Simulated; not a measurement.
Crystal: YSi.

```
CELL_PARAMETERS angstrom
2.14330 -5.28377 0.00000
2.14330 5.28377 0.00000
0.00000 0.00000 3.83365
ATOMIC_POSITIONS crystal
Y 0.85937 0.14063 0.25000
Y 0.14063 0.85937 0.75000
Si 0.57552 0.42448 0.25000
Si 0.42448 0.57552 0.75000
```

The cell is a database's computed one.

* Program: an electronic-structure code
* Task: relaxation of cell and atoms
* Functional: PBEsol
* Potentials or basis: built-in PAW
* Cutoff: 420 eV (not typed: the program's choice for these potentials)
* k mesh: 7 × 7 × 7
* Occupations: fermi-dirac, width 0.05 eV
* Spin: no spin polarisation
* Hubbard terms: Y d U = 5 eV

At the start: volume 21.71 Å³/atom.

Where does the relaxation end?

It ends after 7 steps and the volume is 22.78 Å³/atom (+4.9 %); space group Cmcm (No. 63, to 0.05 Å).

The path:
| step | energy change (eV) | largest force (eV/Å) | volume (Å³) |
| --- | --- | --- | --- |
| 1 | 0.0000 | 0.2029 | 86.83 |
| 2 | -0.0245 | 0.2499 | 93.65 |
| 3 | -0.0508 | 0.0927 | 91.21 |
| 4 | -0.0525 | 0.0341 | 91.14 |
| 5 | -0.0528 | 0.0268 | 91.13 |
| 6 | -0.0530 | 0.0026 | 91.12 |
| 7 | -0.0534 | 0.0025 | 91.12 |

Final structure:
```
Y Si
1.0
     2.17379   -5.37601    0.00000
     2.17379    5.37601    0.00000
     0.00000    0.00000    3.89878
Y Si
2 2
Direct
  0.85922 0.14078 0.25000
  0.14078 0.85922 0.75000
  0.57771 0.42229 0.25000
  0.42229 0.57771 0.75000
```

Caveat: the plane-wave basis is chosen anew once the cell has moved, so the energies of steps on either side of that aren't comparable; U without spin polarisation on a metal has little footing; the PAW data sets come from PBE, with cores solved anew for the run's functional, which leaves a small shift of forces and pressure; the U is typed as a test and isn't derived for this compound.

The PBEsol+U cell relaxation behind this (4 atoms in its input) took 12 s (wall time) on 2 threads of AMD EPYC 9R45 (Zen 5), with a peak memory of 0.59 GiB. Command: `dft run input.yaml --threads 2 --pin off --max-ram 5632MiB --backend cpu --events-out ev --progress --plain --runs-dir out`. The host was shared with other jobs. The program was a development build.
